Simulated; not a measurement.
Runs of the program on SiO2. It takes space group P4_2/mnm (No. 136, tetragonal). The conventional cell has a = 4.233 Å, b = 4.233 Å, c = 2.693 Å, α = 90.00°, β = 90.00°, γ = 90.00°. Around Si (site symmetry mmm) lie 6 O at 1.78 to 1.84 Å. Around O (site symmetry m2m) lie 3 Si at 1.78 to 1.84 Å. The cell comes from a database or a generator and needn't be the stable form of this composition.

```tsv
potentials or basis	cutoff (eV)	gap on the mesh (eV)	pressure (GPa)	relaxed volume (Å³/atom)
NC	1240	(a)	0.0	8.04
built-in PAW earlier set	930	5.03	0.0	8.05
JTH PAW	1380	(c)	0.0	7.99
built-in PAW earlier set	900	5.05	0.0	8.05
PseudoDojo stringent (PBE files)	1252	5.11	0.0	(b)
SPMS NC	1034	5.14	0.0	8.02
built-in PAW	420	5.04	0.0	8.05
PseudoDojo standard (PBE files)	1143	5.14	0.0	8.02
```

Alike in all rows: task relaxation of cell and atoms; level PBE; no spin polarisation; cell relaxed; k mesh 6 × 6 × 10; smearing fermi-dirac 0.05 eV.

Problem. Estimate the missing entries.

Solution. (a) 5.06; (b) 8.03; (c) 5.13.

Caveats: the plane-wave basis is chosen anew once the cell has moved, so the energies of steps on either side of that aren't comparable.

A k mesh can miss the band edges.

Time and hardware: 8 timed runs behind this (PBE cell relaxation; inputs of 6 atoms) needed 13 to 79 s of wall time each (median 34 s), on 2 threads of Arm Neoverse V1. Launch command: `dft run input.yaml --threads 2 --pin off --max-ram 5632MiB --backend cpu --events-out ev --progress --plain --runs-dir out`. The hosts were shared with other jobs. The program was a development build.
